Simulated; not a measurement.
## Band table of EuSe

```
Eu Se
1.0
     0.00000    3.06437    3.06437
     3.06437    0.00000    3.06437
     3.06437    3.06437    0.00000
Eu Se
1 1
Direct
  0.00000 0.00000 0.00000
  0.50000 0.50000 0.50000
```

Atom numbers follow the list: Eu1, Se2.

Structure from Materials Project entry mp-21009 (possibly hypothetical), not relaxed further.

Semilocal functionals without a Hubbard term describe localised f shells poorly; where the shell is localised, the real material differs.

Other magnetic orders may lie lower; this is the state that the run reached.

Spin–orbit coupling is left out, though it moves levels of the heavy atoms by tenths of an eV or more.

Level of theory: DFT, PBEsol, all-electron LAPW, scalar-relativistic.

Numerical set-up: a Γ-centred 9×9×9 k mesh, Fermi–Dirac smearing of 0.03 eV, basis error target 1 meV/atom, spin-polarised from start moments Eu1 7 μB, ending with a cell moment of 6.98 μB.

Path points, in fractions of the reciprocal vectors: Γ (0.000, 0.000, 0.000), X (0.500, 0.000, 0.500), U (0.625, 0.250, 0.625), K (0.375, 0.375, 0.750), L (0.500, 0.500, 0.500), W (0.500, 0.250, 0.750). Levels in eV from the Fermi level, spin up; bands 19 to 37, counted from the lowest band of the run. The gap is zero.

```
# k(1/Å) point b19 b20 b21 b22 b23 b24 b25 b26 b27 b28 b29 b30 b31 b32 b33 b34 b35 b36 b37
0.000 Γ -20.12 -20.12 -20.12 -13.60 -2.36 -2.36 -2.36 -0.38 -0.25 -0.25 -0.25 0.11 0.11 0.11 0.60 1.06 1.06 1.06 1.91
0.073 - -20.13 -20.12 -20.12 -13.58 -2.47 -2.37 -2.37 -0.38 -0.25 -0.25 -0.25 0.04 0.09 0.09 0.71 1.03 1.14 1.14 1.92
0.146 - -20.14 -20.13 -20.13 -13.55 -2.75 -2.41 -2.41 -0.39 -0.25 -0.25 -0.25 -0.06 0.04 0.04 0.92 0.94 1.33 1.33 1.96
0.220 - -20.15 -20.13 -20.13 -13.50 -3.11 -2.46 -2.46 -0.39 -0.27 -0.27 -0.26 -0.12 0.00 0.00 0.80 1.11 1.61 1.61 2.01
0.293 - -20.17 -20.14 -20.14 -13.43 -3.47 -2.53 -2.53 -0.40 -0.28 -0.28 -0.27 -0.17 -0.03 -0.03 0.64 1.29 1.96 1.96 2.09
0.366 - -20.19 -20.14 -20.14 -13.36 -3.78 -2.59 -2.59 -0.41 -0.29 -0.29 -0.27 -0.21 -0.05 -0.05 0.46 1.48 2.18 2.34 2.34
0.439 - -20.22 -20.15 -20.15 -13.30 -4.03 -2.65 -2.65 -0.42 -0.30 -0.30 -0.28 -0.24 -0.07 -0.07 0.28 1.68 2.29 2.75 2.75
0.513 - -20.24 -20.16 -20.16 -13.24 -4.19 -2.71 -2.71 -0.45 -0.30 -0.30 -0.29 -0.27 -0.07 -0.07 0.12 1.90 2.41 3.16 3.16
0.586 - -20.26 -20.17 -20.17 -13.21 -4.27 -2.75 -2.75 -0.48 -0.31 -0.31 -0.30 -0.28 -0.08 -0.08 -0.02 2.12 2.53 3.54 3.54
0.659 - -20.27 -20.17 -20.17 -13.19 -4.27 -2.78 -2.78 -0.53 -0.31 -0.31 -0.31 -0.30 -0.12 -0.08 -0.08 2.35 2.65 3.87 3.87
0.732 - -20.28 -20.18 -20.18 -13.18 -4.21 -2.80 -2.80 -0.60 -0.32 -0.31 -0.30 -0.30 -0.18 -0.08 -0.08 2.55 2.76 4.11 4.11
0.806 - -20.29 -20.19 -20.19 -13.19 -4.11 -2.81 -2.81 -0.66 -0.32 -0.31 -0.30 -0.30 -0.22 -0.08 -0.08 2.72 2.86 4.27 4.27
0.879 - -20.30 -20.19 -20.19 -13.20 -4.01 -2.82 -2.82 -0.71 -0.33 -0.32 -0.30 -0.30 -0.25 -0.08 -0.08 2.81 2.93 4.36 4.36
0.952 - -20.30 -20.19 -20.19 -13.21 -3.92 -2.82 -2.82 -0.75 -0.33 -0.32 -0.30 -0.30 -0.26 -0.08 -0.08 2.83 2.98 4.32 4.40
1.025 X -20.31 -20.20 -20.20 -13.21 -3.89 -2.82 -2.82 -0.76 -0.33 -0.32 -0.30 -0.30 -0.26 -0.08 -0.08 2.83 2.99 4.27 4.41
1.051 - -20.31 -20.20 -20.20 -13.21 -3.89 -2.83 -2.83 -0.75 -0.33 -0.32 -0.30 -0.30 -0.26 -0.08 -0.07 2.84 3.00 4.27 4.40
1.077 - -20.30 -20.20 -20.19 -13.20 -3.89 -2.86 -2.83 -0.74 -0.33 -0.32 -0.30 -0.30 -0.26 -0.08 -0.06 2.87 3.03 4.26 4.39
1.103 - -20.30 -20.20 -20.19 -13.20 -3.89 -2.91 -2.85 -0.71 -0.33 -0.32 -0.30 -0.30 -0.26 -0.09 -0.05 2.92 3.07 4.25 4.37
1.129 - -20.30 -20.20 -20.19 -13.19 -3.88 -2.97 -2.86 -0.68 -0.33 -0.32 -0.30 -0.30 -0.26 -0.09 -0.03 3.00 3.13 4.23 4.33
1.155 - -20.30 -20.21 -20.19 -13.18 -3.88 -3.05 -2.89 -0.64 -0.33 -0.32 -0.30 -0.30 -0.26 -0.10 0.01 3.09 3.20 4.21 4.29
1.181 - -20.30 -20.21 -20.19 -13.17 -3.87 -3.14 -2.91 -0.60 -0.33 -0.32 -0.30 -0.30 -0.26 -0.11 0.05 3.20 3.29 4.19 4.25
1.206 - -20.30 -20.21 -20.19 -13.16 -3.86 -3.23 -2.94 -0.56 -0.33 -0.32 -0.30 -0.30 -0.26 -0.12 0.10 3.32 3.39 4.17 4.19
1.232 - -20.29 -20.22 -20.19 -13.15 -3.85 -3.33 -2.97 -0.53 -0.33 -0.32 -0.30 -0.30 -0.26 -0.13 0.17 3.46 3.51 4.13 4.14
1.258 - -20.29 -20.23 -20.19 -13.14 -3.84 -3.43 -3.00 -0.50 -0.33 -0.32 -0.30 -0.30 -0.26 -0.14 0.25 3.60 3.63 4.06 4.12
1.284 - -20.29 -20.23 -20.18 -13.12 -3.83 -3.54 -3.04 -0.48 -0.33 -0.32 -0.30 -0.29 -0.26 -0.16 0.34 3.74 3.77 3.99 4.10
1.310 - -20.29 -20.24 -20.18 -13.11 -3.82 -3.64 -3.08 -0.46 -0.33 -0.33 -0.30 -0.29 -0.26 -0.17 0.45 3.83 3.91 3.92 4.04
1.336 - -20.28 -20.25 -20.18 -13.09 -3.80 -3.75 -3.11 -0.44 -0.33 -0.33 -0.30 -0.29 -0.26 -0.18 0.56 3.83 3.85 3.97 4.08
1.362 - -20.28 -20.25 -20.18 -13.08 -3.85 -3.78 -3.15 -0.43 -0.33 -0.33 -0.30 -0.29 -0.26 -0.19 0.69 3.75 3.82 3.90 4.24
1.388 U -20.27 -20.26 -20.17 -13.06 -3.95 -3.77 -3.19 -0.42 -0.33 -0.33 -0.30 -0.29 -0.26 -0.19 0.82 3.66 3.78 3.83 4.41
1.433 - -20.27 -20.26 -20.17 -13.05 -4.00 -3.75 -3.21 -0.41 -0.34 -0.33 -0.30 -0.29 -0.26 -0.20 0.91 3.50 3.76 3.88 4.36
1.477 - -20.28 -20.26 -20.18 -13.04 -4.05 -3.73 -3.25 -0.41 -0.34 -0.33 -0.30 -0.29 -0.26 -0.21 1.03 3.28 3.73 3.98 4.25
1.522 - -20.28 -20.25 -20.18 -13.03 -4.10 -3.70 -3.29 -0.40 -0.35 -0.32 -0.30 -0.29 -0.26 -0.21 1.18 3.04 3.72 4.07 4.15
1.567 - -20.28 -20.25 -20.18 -13.03 -4.13 -3.67 -3.34 -0.39 -0.35 -0.32 -0.30 -0.28 -0.26 -0.22 1.36 2.78 3.71 4.07 4.14
1.612 - -20.29 -20.24 -20.18 -13.02 -4.16 -3.63 -3.39 -0.38 -0.36 -0.32 -0.31 -0.28 -0.26 -0.22 1.57 2.53 3.71 4.00 4.20
1.657 - -20.29 -20.24 -20.19 -13.02 -4.18 -3.60 -3.43 -0.38 -0.36 -0.32 -0.31 -0.28 -0.26 -0.23 1.79 2.27 3.71 3.96 4.24
1.702 - -20.29 -20.23 -20.19 -13.02 -4.18 -3.59 -3.45 -0.37 -0.37 -0.32 -0.31 -0.28 -0.26 -0.23 2.00 2.05 3.71 3.95 4.25
1.746 - -20.29 -20.24 -20.19 -13.02 -4.18 -3.60 -3.43 -0.38 -0.36 -0.32 -0.31 -0.28 -0.26 -0.23 1.79 2.27 3.71 3.96 4.24
1.791 - -20.29 -20.24 -20.18 -13.02 -4.16 -3.63 -3.39 -0.38 -0.36 -0.32 -0.31 -0.28 -0.26 -0.22 1.57 2.53 3.71 4.00 4.20
1.836 - -20.28 -20.25 -20.18 -13.03 -4.13 -3.67 -3.34 -0.39 -0.35 -0.32 -0.30 -0.28 -0.26 -0.22 1.36 2.78 3.71 4.07 4.14
1.881 - -20.28 -20.25 -20.18 -13.03 -4.10 -3.70 -3.29 -0.40 -0.35 -0.32 -0.30 -0.29 -0.26 -0.21 1.18 3.04 3.72 4.07 4.15
1.926 - -20.28 -20.26 -20.18 -13.04 -4.05 -3.73 -3.25 -0.41 -0.34 -0.33 -0.30 -0.29 -0.26 -0.21 1.03 3.28 3.73 3.98 4.25
1.971 - -20.27 -20.26 -20.17 -13.05 -4.00 -3.75 -3.21 -0.41 -0.34 -0.33 -0.30 -0.29 -0.26 -0.20 0.91 3.50 3.76 3.88 4.36
2.015 K -20.27 -20.26 -20.17 -13.06 -3.95 -3.77 -3.19 -0.42 -0.33 -0.33 -0.30 -0.29 -0.26 -0.19 0.82 3.66 3.78 3.83 4.41
2.093 - -20.28 -20.26 -20.17 -13.02 -4.22 -3.70 -3.29 -0.40 -0.34 -0.34 -0.30 -0.29 -0.26 -0.22 1.27 3.38 3.58 3.61 4.97
2.171 - -20.30 -20.25 -20.16 -12.98 -4.44 -3.62 -3.37 -0.38 -0.35 -0.34 -0.29 -0.29 -0.26 -0.23 1.78 3.10 3.32 3.40 5.47
2.248 - -20.31 -20.23 -20.15 -12.97 -4.58 -3.53 -3.43 -0.37 -0.36 -0.33 -0.29 -0.29 -0.25 -0.24 2.31 2.81 3.04 3.20 5.38
2.326 - -20.31 -20.21 -20.14 -12.97 -4.65 -3.45 -3.41 -0.37 -0.36 -0.33 -0.28 -0.28 -0.25 -0.25 2.54 2.73 2.75 3.10 4.96
2.404 - -20.31 -20.20 -20.14 -13.00 -4.64 -3.43 -3.29 -0.38 -0.36 -0.33 -0.28 -0.27 -0.24 -0.24 2.29 2.48 2.64 3.42 4.50
2.481 - -20.30 -20.18 -20.13 -13.05 -4.54 -3.37 -3.15 -0.39 -0.35 -0.32 -0.27 -0.25 -0.24 -0.23 2.06 2.21 2.42 3.45 4.32
2.559 - -20.28 -20.17 -20.13 -13.13 -4.37 -3.28 -3.01 -0.40 -0.34 -0.31 -0.27 -0.24 -0.23 -0.22 1.85 1.97 2.19 3.07 4.30
2.637 - -20.25 -20.16 -20.13 -13.22 -4.12 -3.15 -2.86 -0.40 -0.33 -0.30 -0.26 -0.22 -0.21 -0.20 1.67 1.75 1.95 2.64 4.04
2.715 - -20.22 -20.15 -20.12 -13.31 -3.81 -2.99 -2.72 -0.40 -0.31 -0.29 -0.25 -0.19 -0.18 -0.16 1.51 1.55 1.70 2.27 3.56
2.792 - -20.19 -20.14 -20.12 -13.40 -3.46 -2.82 -2.60 -0.40 -0.29 -0.28 -0.25 -0.16 -0.14 -0.11 1.37 1.38 1.45 1.96 3.00
2.870 - -20.16 -20.13 -20.12 -13.48 -3.08 -2.65 -2.50 -0.39 -0.28 -0.27 -0.25 -0.12 -0.07 -0.05 1.19 1.25 1.25 1.69 2.49
2.948 - -20.14 -20.13 -20.12 -13.54 -2.73 -2.50 -2.42 -0.39 -0.26 -0.26 -0.25 -0.05 0.00 0.03 0.96 1.15 1.16 1.39 2.13
3.025 - -20.13 -20.12 -20.12 -13.58 -2.46 -2.40 -2.37 -0.38 -0.25 -0.25 -0.25 0.04 0.07 0.08 0.73 1.09 1.09 1.15 1.96
3.103 Γ -20.12 -20.12 -20.12 -13.60 -2.36 -2.36 -2.36 -0.38 -0.25 -0.25 -0.25 0.11 0.11 0.11 0.60 1.06 1.06 1.06 1.91
3.166 - -20.13 -20.12 -20.12 -13.59 -2.42 -2.38 -2.38 -0.38 -0.25 -0.25 -0.25 0.06 0.09 0.09 0.69 1.09 1.09 1.10 1.96
3.230 - -20.14 -20.12 -20.12 -13.56 -2.60 -2.44 -2.44 -0.39 -0.25 -0.25 -0.24 -0.02 0.04 0.04 0.85 1.17 1.17 1.24 2.12
3.293 - -20.15 -20.12 -20.12 -13.52 -2.86 -2.52 -2.52 -0.39 -0.26 -0.26 -0.24 -0.09 -0.02 -0.02 0.96 1.28 1.28 1.54 2.36
3.357 - -20.18 -20.13 -20.13 -13.46 -3.16 -2.64 -2.64 -0.39 -0.28 -0.28 -0.24 -0.14 -0.08 -0.08 1.04 1.42 1.42 1.93 2.67
3.420 - -20.20 -20.13 -20.13 -13.39 -3.48 -2.76 -2.76 -0.40 -0.29 -0.29 -0.24 -0.18 -0.13 -0.13 1.13 1.60 1.60 2.36 3.03
3.483 - -20.23 -20.13 -20.13 -13.31 -3.79 -2.89 -2.89 -0.40 -0.30 -0.30 -0.24 -0.21 -0.17 -0.17 1.23 1.80 1.80 2.80 3.42
3.547 - -20.26 -20.13 -20.13 -13.22 -4.09 -3.02 -3.02 -0.40 -0.32 -0.32 -0.24 -0.23 -0.20 -0.20 1.34 2.02 2.02 3.21 3.84
3.610 - -20.29 -20.13 -20.13 -13.14 -4.37 -3.14 -3.14 -0.41 -0.33 -0.33 -0.24 -0.24 -0.23 -0.23 1.48 2.26 2.26 3.56 4.27
3.674 - -20.32 -20.13 -20.13 -13.06 -4.61 -3.25 -3.25 -0.41 -0.34 -0.34 -0.25 -0.25 -0.25 -0.24 1.65 2.52 2.52 3.81 4.71
3.737 - -20.34 -20.14 -20.14 -12.98 -4.82 -3.35 -3.35 -0.41 -0.34 -0.34 -0.26 -0.26 -0.25 -0.24 1.84 2.78 2.78 3.89 5.14
3.800 - -20.36 -20.14 -20.14 -12.92 -4.99 -3.42 -3.42 -0.40 -0.35 -0.35 -0.27 -0.27 -0.25 -0.24 2.06 3.04 3.04 3.81 5.54
3.864 - -20.38 -20.14 -20.14 -12.87 -5.11 -3.48 -3.48 -0.40 -0.35 -0.35 -0.28 -0.28 -0.25 -0.24 2.30 3.25 3.25 3.62 5.90
3.927 - -20.39 -20.14 -20.14 -12.84 -5.19 -3.51 -3.51 -0.40 -0.36 -0.36 -0.28 -0.28 -0.25 -0.24 2.54 3.39 3.40 3.40 6.21
3.991 L -20.39 -20.14 -20.14 -12.83 -5.21 -3.52 -3.52 -0.40 -0.36 -0.36 -0.28 -0.28 -0.25 -0.24 2.66 3.26 3.46 3.46 6.47
4.042 - -20.39 -20.14 -20.14 -12.83 -5.20 -3.52 -3.52 -0.40 -0.36 -0.36 -0.28 -0.28 -0.25 -0.24 2.63 3.24 3.46 3.50 6.33
4.094 - -20.39 -20.14 -20.14 -12.84 -5.16 -3.53 -3.51 -0.40 -0.36 -0.36 -0.28 -0.28 -0.25 -0.24 2.55 3.18 3.47 3.61 6.13
4.146 - -20.38 -20.15 -20.14 -12.85 -5.11 -3.53 -3.50 -0.40 -0.36 -0.35 -0.29 -0.28 -0.25 -0.24 2.46 3.06 3.51 3.76 5.91
4.198 - -20.37 -20.16 -20.15 -12.87 -5.03 -3.54 -3.48 -0.39 -0.36 -0.35 -0.29 -0.28 -0.25 -0.24 2.37 2.92 3.56 3.92 5.66
4.250 - -20.36 -20.17 -20.15 -12.89 -4.93 -3.55 -3.46 -0.39 -0.36 -0.35 -0.29 -0.28 -0.25 -0.24 2.28 2.75 3.64 4.06 5.37
4.301 - -20.35 -20.18 -20.15 -12.91 -4.81 -3.55 -3.44 -0.38 -0.36 -0.34 -0.29 -0.28 -0.25 -0.24 2.20 2.59 3.73 4.15 5.07
4.353 - -20.34 -20.20 -20.16 -12.94 -4.68 -3.56 -3.42 -0.38 -0.36 -0.34 -0.30 -0.28 -0.26 -0.24 2.13 2.43 3.82 4.18 4.76
4.405 - -20.33 -20.21 -20.17 -12.96 -4.55 -3.57 -3.42 -0.38 -0.36 -0.33 -0.30 -0.28 -0.26 -0.24 2.08 2.29 3.92 4.15 4.46
4.457 - -20.31 -20.22 -20.17 -12.99 -4.40 -3.58 -3.42 -0.37 -0.36 -0.33 -0.30 -0.28 -0.26 -0.23 2.04 2.17 3.97 4.07 4.23
4.509 - -20.30 -20.23 -20.18 -13.01 -4.26 -3.59 -3.43 -0.37 -0.37 -0.32 -0.31 -0.28 -0.26 -0.23 2.01 2.08 3.82 3.99 4.21
4.560 - -20.28 -20.24 -20.19 -13.03 -4.11 -3.59 -3.47 -0.37 -0.37 -0.32 -0.31 -0.28 -0.26 -0.23 1.99 2.02 3.60 3.91 4.29
4.612 - -20.27 -20.25 -20.20 -13.04 -3.98 -3.59 -3.51 -0.37 -0.37 -0.31 -0.31 -0.28 -0.26 -0.23 1.98 1.99 3.42 3.84 4.36
4.664 - -20.26 -20.25 -20.21 -13.05 -3.88 -3.60 -3.57 -0.37 -0.37 -0.31 -0.31 -0.28 -0.26 -0.23 1.98 1.98 3.31 3.80 4.40
4.716 W -20.25 -20.25 -20.22 -13.05 -3.83 -3.60 -3.60 -0.37 -0.37 -0.31 -0.31 -0.28 -0.26 -0.23 1.98 1.98 3.27 3.78 4.42
4.752 - -20.26 -20.24 -20.22 -13.05 -3.82 -3.64 -3.55 -0.38 -0.36 -0.31 -0.31 -0.28 -0.26 -0.22 1.72 2.23 3.26 3.79 4.42
4.789 - -20.26 -20.24 -20.22 -13.06 -3.79 -3.69 -3.49 -0.39 -0.36 -0.31 -0.31 -0.28 -0.26 -0.22 1.48 2.49 3.24 3.82 4.42
4.825 - -20.27 -20.23 -20.21 -13.07 -3.73 -3.72 -3.43 -0.40 -0.35 -0.31 -0.31 -0.28 -0.26 -0.21 1.24 2.74 3.20 3.86 4.42
4.862 - -20.27 -20.23 -20.21 -13.08 -3.75 -3.66 -3.37 -0.41 -0.35 -0.32 -0.31 -0.28 -0.26 -0.21 1.01 2.99 3.17 3.90 4.42
4.899 - -20.28 -20.22 -20.21 -13.10 -3.78 -3.58 -3.30 -0.43 -0.34 -0.32 -0.30 -0.29 -0.26 -0.19 0.80 3.13 3.23 3.95 4.42
4.935 - -20.28 -20.22 -20.21 -13.11 -3.81 -3.48 -3.23 -0.45 -0.34 -0.32 -0.30 -0.29 -0.26 -0.18 0.60 3.09 3.45 4.00 4.41
4.972 - -20.29 -20.21 -20.21 -13.13 -3.83 -3.37 -3.16 -0.47 -0.34 -0.32 -0.30 -0.29 -0.26 -0.17 0.43 3.05 3.66 4.04 4.41
5.009 - -20.29 -20.21 -20.20 -13.15 -3.85 -3.26 -3.09 -0.51 -0.33 -0.32 -0.30 -0.29 -0.26 -0.15 0.27 3.01 3.85 3.98 4.17
5.045 - -20.30 -20.20 -20.20 -13.16 -3.86 -3.15 -3.02 -0.56 -0.33 -0.32 -0.30 -0.30 -0.26 -0.14 0.15 2.98 3.71 4.02 4.17
5.082 - -20.30 -20.20 -20.20 -13.18 -3.87 -3.04 -2.96 -0.61 -0.33 -0.32 -0.30 -0.30 -0.26 -0.12 0.06 2.95 3.45 4.16 4.20
5.118 - -20.30 -20.20 -20.20 -13.19 -3.88 -2.95 -2.91 -0.67 -0.33 -0.32 -0.30 -0.30 -0.26 -0.10 -0.01 2.92 3.23 4.23 4.27
5.155 - -20.30 -20.20 -20.20 -13.20 -3.89 -2.88 -2.86 -0.71 -0.33 -0.32 -0.30 -0.30 -0.26 -0.09 -0.05 2.89 3.09 4.25 4.34
5.192 - -20.31 -20.20 -20.20 -13.21 -3.89 -2.84 -2.83 -0.75 -0.33 -0.32 -0.30 -0.30 -0.26 -0.08 -0.07 2.85 3.01 4.26 4.39
5.228 X -20.31 -20.20 -20.20 -13.21 -3.89 -2.82 -2.82 -0.76 -0.33 -0.32 -0.30 -0.30 -0.26 -0.08 -0.08 2.83 2.99 4.27 4.41
```

Cost: the run behind this (2 atoms in its input) took 33 s on one thread of AMD EPYC 9R45 (Zen 5). Launch command: `dft run input.yaml --threads 1 --pin off --max-ram 3072MiB --backend cpu --events-out ev --progress --plain --runs-dir out`. The host was shared with other jobs. The program was a development build.
